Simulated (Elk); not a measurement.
# MgS: changing the volume of the cell

Symmetry: F-43m, No. 216, cubic system. The conventional cell has a = 5.666 Å, b = 5.666 Å, c = 5.666 Å, α = 90.00°, β = 90.00°, γ = 90.00°. Around S (site symmetry -43m) lie 4 Mg at 2.45 Å. Mg (site symmetry -43m) is surrounded by 4 S at 2.45 Å.

The cell comes from a database or a generator and needn't be the stable form of this composition.

Kept alike: task band structure; functional PBEsol; k mesh 8 × 8 × 8; occupations fermi-dirac, width 0.05 eV; no spin polarisation. Program: Elk, all-electron APW+lo. The mesh is that of the run's cell of 2 atoms. No spin-orbit coupling.

```csv
"volume of cell, f (times the cell shown)",band gap (eV),free energy over the lowest row (meV/atom)
0.85,3.529,108.99
0.9,3.606,41.64
0.95,3.539,7.88
1,3.287,0.00
1.05,3.056,12.21
1.1,2.845,39.93
```

The cell shown is the unstrained one; x, y and z are its Cartesian axes; atoms keep their fractions. Gaps are the smaller of the mesh's and the band path's.

Problem. What does the volume of the cell change here?

Solution. The band gap runs from 2.845 (1.1) to 3.606 eV (0.9). The free energy is lowest at 1, and 108.99 meV an atom higher at 0.85.

Time and hardware: 6 timed runs behind this (PBEsol band structure; inputs of 2 atoms) took 16 to 23 s of wall time each (median 18 s), on 2 threads of AMD EPYC 7R13 (Zen 3). Launch command: `OMP_NUM_THREADS=2 elk`. The hosts were shared with other jobs, which can slow a run.
